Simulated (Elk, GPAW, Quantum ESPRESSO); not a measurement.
One calculation of MgSe, 3 ways

```xyz
2
Lattice="0.0000 2.7255 2.7255 2.7255 0.0000 2.7255 2.7255 2.7255 0.0000" Properties=species:S:1:pos:R:3 pbc="T T T"
Se    2.7255    2.7255    2.7255
Mg    0.0000    0.0000    0.0000
```

Alike in all runs: task single point; functional PBE; k mesh 8 × 8 × 8; occupations fermi-dirac, width 0.05 eV; no spin polarisation; no spin-orbit coupling. Pressure is positive in compression and, in plane waves, holds the error of the finite cutoff.

```tsv
program and potentials	plane-wave cutoff (eV)	notes	band gap (eV)	pressure (GPa)
Elk, all-electron APW+lo	-	-	1.82	-
GPAW, GPAW PAW data sets (gpaw-data 1.2.1)	800	8 valence electrons an atom on average	1.82	1.99
Quantum ESPRESSO, SSSP 1.3 efficiency PBE	748	4 valence electrons an atom on average	1.79	1.85
```

The band gap spans 1.79 (Quantum ESPRESSO, SSSP 1.3 efficiency PBE) to 1.82 eV (GPAW, GPAW PAW data sets (gpaw-data 1.2.1)), with all-electron results at 1.82. The pressure spans 1.85 (Quantum ESPRESSO, SSSP 1.3 efficiency PBE) to 1.99 GPa (GPAW, GPAW PAW data sets (gpaw-data 1.2.1)). Spin-orbit coupling, left out here, moves the band edges of heavy atoms. The gap is indirect and read on the mesh alone.

Differences between rows come from potentials, basis sets and numerical settings, since the functional is the same but for its coding. Runs on potential files found faulty are left out.

The three calculations agree closely on a gap of about 1.8 eV for rocksalt MgSe, and the all-electron value of 1.82 eV indicates that the potentials introduce little error here. The gap reflects strongly ionic bonding: magnesium gives up its outer s electrons to fill the selenium p shell, which forms the valence-band top, while the conduction states derive largely from empty cation states with some d admixture. The small shift with the leaner valence set suggests that the magnesium semicore shell matters little for the band edges, though other differences between the potentials could mask its effect. The true quasiparticle gap should be clearly larger, because a semilocal functional lacks the derivative discontinuity of the exchange-correlation potential.

Both computed pressures are positive, so the cell is probably somewhat smaller than the PBE equilibrium one, in keeping with this functional's usual tendency to underbind solids. With only one structure computed, the results cannot rank rocksalt against the competing tetrahedral polymorphs.

Wall-clock times with 2 atoms in the input: PBE single point in Quantum ESPRESSO, 12 s on one thread of Arm Neoverse V2. The hosts were shared with other jobs, which can slow a run. The version of Quantum ESPRESSO was 7.5.
